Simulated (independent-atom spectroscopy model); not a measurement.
FeH₂O₂: electron backscattering and penetration

Material: FeH₂O₂, density 3.652 g/cm³ (from a DFT-relaxed cell). Monte Carlo simulation with 6000 electron tracks, free-atom Dirac elastic cross sections and the Joy-Luo stopping power; no straggling, secondaries or channelling.

Input settings:

```yaml
task: "sem"
elements: ["Fe", "H", "O"]
counts: [1, 2, 2]
density: 3.652   # g/cm^3
beam_energy: [10, 15, 50]   # keV
tilt: 70   # deg
```

Beam tilt 70° from the normal.

| beam (keV) | backscatter coefficient | mean exit energy / beam energy | depth holding 99 % of tracks (nm) | median deposition depth (nm) | radius holding 90 % of exits (nm) |
| --- | --- | --- | --- | --- | --- |
| 10 | 0.50 | 0.78 | 610 | 150 | 430 |
| 15 | 0.51 | 0.78 | 1200 | 300 | 870 |
| 50 | 0.52 | 0.79 | 9600 | 2500 | 6700 |

Run: 1.4 s of CPU time on 1 thread of Intel(R) Xeon(R) Processor @ 2.60GHz (shared host), peak memory 0.87 GiB.
